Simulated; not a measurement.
## Calculated field gradients at the nuclei for LaF3

The cell is a Materials Project structure (computed, not necessarily an observed phase).

```
CELL_PARAMETERS angstrom
7.16720 0.00000 0.00000
-3.58360 6.20698 0.00000
0.00000 0.00000 7.33176
ATOMIC_POSITIONS crystal
La 0.34180 0.34180 0.75000
La 0.00000 0.65820 0.75000
La 0.65820 0.00000 0.75000
La 0.65820 0.65820 0.25000
La 0.00000 0.34180 0.25000
La 0.34180 0.00000 0.25000
F 0.00000 0.00000 0.75000
F 0.00000 0.00000 0.25000
F 0.33333 0.66667 0.81773
F 0.66667 0.33333 0.68227
F 0.66667 0.33333 0.18227
F 0.33333 0.66667 0.31773
F 0.31185 0.94404 0.58140
F 0.05596 0.36781 0.58140
F 0.63219 0.68815 0.58140
F 0.36781 0.05596 0.91860
F 0.68815 0.63219 0.91860
F 0.94404 0.31185 0.91860
F 0.68815 0.05596 0.41860
F 0.94404 0.63219 0.41860
F 0.36781 0.31185 0.41860
F 0.63219 0.94404 0.08140
F 0.31185 0.36781 0.08140
F 0.05596 0.68815 0.08140
```

Atoms are numbered from 1 in the order listed; like atoms form one site, named after its first atom.

Level of theory: DFT, r2SCAN, plane waves and PAW, scalar-relativistic, 500 eV cutoff, Γ-centred 4×4×3 k-points, Fermi–Dirac smearing 0.02 eV.

C_Q = eQV_zz/h, which is 24.18 MHz for Q = 1 b and V_zz = 10²¹ V/m²; η = (V_xx − V_yy)/V_zz. Directions are in the Cartesian axes of the cell vectors above, for the atom listed; none is given where the gradient is under 0.02 or η is above 0.95.

| site | first atom | first shell | V_zz (10²¹ V/m²) | η | direction of V_zz (x, y, z) |
| --- | --- | --- | --- | --- | --- |
| La | 1 | 11 F at 2.41–3.01 Å | -3.38 | 0.82 | 0.69 -0.40 0.61 |
| F7 | 7 | 3 La at 2.45 Å | -1.99 | 0.00 | 0.00 0.00 1.00 |
| F9 | 9 | 3 La at 2.41 Å | -3.10 | 0.00 | 0.00 0.00 1.00 |
| F13 | 13 | 4 La at 2.45–3.01 Å | -1.82 | 0.33 | -0.43 0.79 0.43 |

An axis of threefold or higher order runs through F7 and F9, so V_zz lies along it and η is zero.

Without spin–orbit coupling (the program notes it for La) the gradients can shift by some per cent, and by up to a factor of two, as the program warns.

Hardware: 1 thread of Arm Neoverse V1 (aarch64; 8 cores open to the job, memory cap 3.0 GiB, no GPU), a shared host with a load of 0.5 a core. Wall time 80 s, CPU time 80 s, peak memory 1.4 GiB.
